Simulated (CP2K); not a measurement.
Runs of CP2K 2026.2 on HfC. Symmetry: Fm-3m, No. 225, cubic system. The conventional cell has a = 4.650 Å, b = 4.650 Å, c = 4.650 Å, α = 90.00°, β = 90.00°, γ = 90.00°. Hf (site symmetry m-3m) has 6 C at 2.32 Å as nearest neighbours. Around C (site symmetry m-3m) lie 6 Hf at 2.32 Å. 

```tsv
level	potentials or basis	smearing	EPS_DEFAULT	NGRIDS	points a segment of the path (NPOINTS)	bands added on the path	CUTOFF of the grids	gap on the mesh (eV)	pressure (GPa)
PBE	POTENTIAL_UZH Hf GTH-PBE-q12, C GTH-PBE-q4; TZVP-MOLOPT-PBE-GTH basis	fermi-dirac 0.05 eV	1.0E-9	5	6	2	450 Ry	none	-1.6
PBE	POTENTIAL_UZH Hf GTH-PBE-q12, C GTH-PBE-q4; TZVP-MOLOPT-PBE-GTH basis	fermi-dirac 0.05 eV	1.0E-10	5	6	6	450 Ry	none	-1.6
PBEsol	POTENTIAL_UZH Hf GTH-PBE-q12, C GTH-PBE-q4; TZVP-MOLOPT-PBE-GTH basis	fermi-dirac 0.05 eV	1.0E-9	4	8	4	450 Ry	none	-6.5
r2SCAN	POTENTIAL_UZH Hf GTH-SCAN-q12, C GTH-SCAN-q4; TZVP-MOLOPT-SCAN-GTH basis	fermi-dirac 0.05 eV	1.0E-9	4	8	6	675 Ry	none	(a)
TB-mBJ	POTENTIAL_UZH Hf GTH-PBE-q12, C GTH-PBE-q4; TZVP-MOLOPT-PBE-GTH basis	fermi-dirac 0.05 eV	1.0E-9	4	8	6	675 Ry	none	-
LDA	GTH_POTENTIALS Hf GTH-PADE-q12, C GTH-PADE-q4; TZVP-MOLOPT-PBE-GTH basis	fermi-dirac 0.0259 eV	1.0E-10	4	6	2	450 Ry	none	-49.4
```

Alike in all rows: task band structure; no spin polarisation; cell as given; k mesh 10 × 10 × 10.

Estimate the missing entries.

(a) -6.0.

Caveats: spin-orbit coupling is left out, which moves the levels of the heavy elements; the basis of atomic orbitals isn't converged, which shifts pressures, moduli and gaps; the potentials were made for another functional, which shifts forces and pressure (some runs); this is a model potential without an energy functional, so only levels have meaning (some runs); the pressure on the cell as given is tens of GPa (some runs).

A k mesh can miss the band edges, and the runs leave out spin-orbit coupling on Hf.

A gap of «none» marks a metal or a gap under the smearing width.

Wall times with 2 atoms in the input: PBEsol band structure, 60 s; PBE band structure (2 runs), 58 to 64 s each; LDA band structure, 65 s; r2SCAN band structure, 89 s; TB-mBJ band structure, 6.2 min. They ran on 2 threads of Arm Neoverse V1. Launch command: `OMP_NUM_THREADS=2 cp2k.psmp -i hfc_bands.inp -o hfc_bands.out`. Each time covers all that its run computed. The hosts were shared with other jobs, which can slow a run.
